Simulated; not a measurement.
Wanted: the native input for a run.

```
Task                : relaxation of cell and atoms
Functional          : BLYP
Dispersion          : D3(BJ)
Potentials or basis : built-in PAW
Cutoff              : 420 eV (not typed: the program's choice for these potentials)
k mesh              : 7 × 7 × 7
Occupations         : fermi-dirac, width 0.05 eV
Spin                : no spin polarisation
```

The system is LaTe.

```xyz
2
Lattice="0.0000 3.2180 3.2180 3.2180 0.0000 3.2180 3.2180 3.2180 0.0000" Properties=species:S:1:pos:R:3 pbc="T T T"
La    0.0000    0.0000    0.0000
Te    3.2180    3.2180    3.2180
```

The input as run:

input.yaml

```yaml
crystal:
  lattice:
    - [0.0, 3.218, 3.218]
    - [3.218, 0.0, 3.218]
    - [3.218, 3.218, 0.0]
  atoms:
    - { symbol: La, position: [0.0, 0.0, 0.0] }
    - { symbol: Te, position: [0.5, 0.5, 0.5] }
hamiltonian:
  xc: blyp
  pseudopotentials: { kind: paw }
  dispersion: d3bj
kpoints:
  mp_grid: { grid: [7, 7, 7] }
scf:
  occupations: { method: fermi_dirac, width: 0.05 }
output:
  forces: true
  stress: true
  eigenvalues: true
  write_density: true
  write_potential: true
  elf: true
  volumetric_format: npy
relax:
  f_tol: 0.01
  max_steps: 40
  cell: { stress_tol: 0.05 }
```

Potentials or basis: built-in PAW.

Launch:

```bash
$ dft run input.yaml --threads 2 --pin off --max-ram 5632MiB --backend cpu --events-out ev --progress --plain --runs-dir out
```

Results of the run:

The relaxed volume is 33.02 Å³/atom, the relaxed cell is a = 4.537 Å, b = 4.537 Å, c = 4.537 Å, α = 60.00°, β = 60.00°, γ = 60.00° and the space group after relaxing (to 0.05 Å) is Fm-3m (No. 225). The energy gained by relaxing is 0.5 meV/atom and the ionic steps are 4. The pressure after relaxing is 0.0 GPa and the band gap on the k mesh is none (metal or under the smearing width).

Caveat: the plane-wave basis is chosen anew once the cell has moved, so the energies of steps on either side of that aren't comparable; pairwise dispersion overbinds metals, which lowers pressure and volume; the PAW data sets come from PBE, with cores solved anew for the run's functional, which leaves a small shift of forces and pressure.

It took 4.3 s on 2 threads of Arm Neoverse V1, with other jobs on the host, peak memory 0.36 GiB.
